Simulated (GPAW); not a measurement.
Write an ASE script for GPAW 26.7.0 that does the following.

```
Task                : relaxation of cell and atoms
Functional          : OLYP
Potentials or basis : PAW data sets generated in the run's folder for this functional
Cutoff              : 600 eV
Basis               : pw
k mesh              : 6 × 6 × 3
Occupations         : fermi-dirac, width 0.05 eV
Spin                : no spin polarisation
Eigensolver         : davidson
Maxiter             : 150
Optimizer           : BFGS
Fmax                : 0.02 eV/Å
Max steps           : 60
Convergence         : density=1e-06 energy=1e-06 eigenstates=1e-10
```

Crystal: GaAs.

```
CELL_PARAMETERS angstrom
3.99359 0.00000 0.00000
-1.99680 3.45855 0.00000
0.00000 0.00000 6.58611
ATOMIC_POSITIONS crystal
As 0.66667 0.33333 0.87402
As 0.33333 0.66667 0.37402
Ga 0.66667 0.33333 0.49998
Ga 0.33333 0.66667 0.99998
```

Measurements of this composition are mostly on another form, of space group No. 216.

The input as run:

run.py

```python
from ase import Atoms
from ase.filters import FrechetCellFilter
from ase.io import write
from ase.optimize import BFGS
from gpaw import GPAW, PW, setup_paths

setup_paths.insert(0, '.')

atoms = Atoms(['As', 'As', 'Ga', 'Ga'],
              cell=[[3.9935904432, 0.0, 0.0],
                    [-1.9967952216, 3.4585507761, 0.0],
                    [0.0, 0.0, 6.58610919]],
              scaled_positions=[[0.6666666667, 0.3333333333, 0.8740159],
                                [0.3333333333, 0.6666666667, 0.3740159],
                                [0.6666666667, 0.3333333333, 0.4999841],
                                [0.3333333333, 0.6666666667, 0.9999841]],
              pbc=True)

calc = GPAW(mode=PW(600),
            xc='GGA_X_OPTX+GGA_C_LYP',
            kpts={'size': (6, 6, 3), 'gamma': True},
            occupations={'name': 'fermi-dirac', 'width': 0.05},
            nbands=18,
            convergence={'density': 1e-06, 'energy': 1e-06, 'eigenstates': 1e-10},
            eigensolver='davidson',
            maxiter=150,
            txt='gpaw.txt')
atoms.calc = calc
opt = BFGS(FrechetCellFilter(atoms), trajectory='relax.traj', logfile='-')
done = opt.run(fmax=0.02, steps=60)
calc.write('gs.gpw')
write('result.traj', atoms)
print('Converged:', done)
print('Cell:', atoms.cell.cellpar().round(4))
print('Volume:', round(atoms.get_volume(), 4))
print(atoms.get_scaled_positions().round(5))
```

Potentials or basis: PAW data sets generated in the run's folder for this functional, pw.

Command:

```console
$ gpaw-setup -f GGA_X_OPTX+GGA_C_LYP As Ga
$ OMP_NUM_THREADS=1 python run.py
```

Results of the run:

* Relaxed volume: 24.44 Å³/atom
* Relaxed cell: a = 4.093 Å, b = 4.093 Å, c = 6.738 Å, α = 90.00°, β = 90.00°, γ = 120.00°
* Space group after relaxing (to 0.05 Å): P6_3mc (No. 186)
* Energy gained by relaxing: 23.7 meV/atom
* Ionic steps: 6
* Pressure after relaxing: 0.0 GPa
* Largest force after relaxing: 0.007 eV/Å
* Band gap on the k mesh: 0.27 eV, direct

Caveat: the real-space grid changes only in steps as the cell moves.

It took 36 s on 1 thread of AMD EPYC 9B45 (Zen 5), on a shared host, peak memory 0.22 GiB.
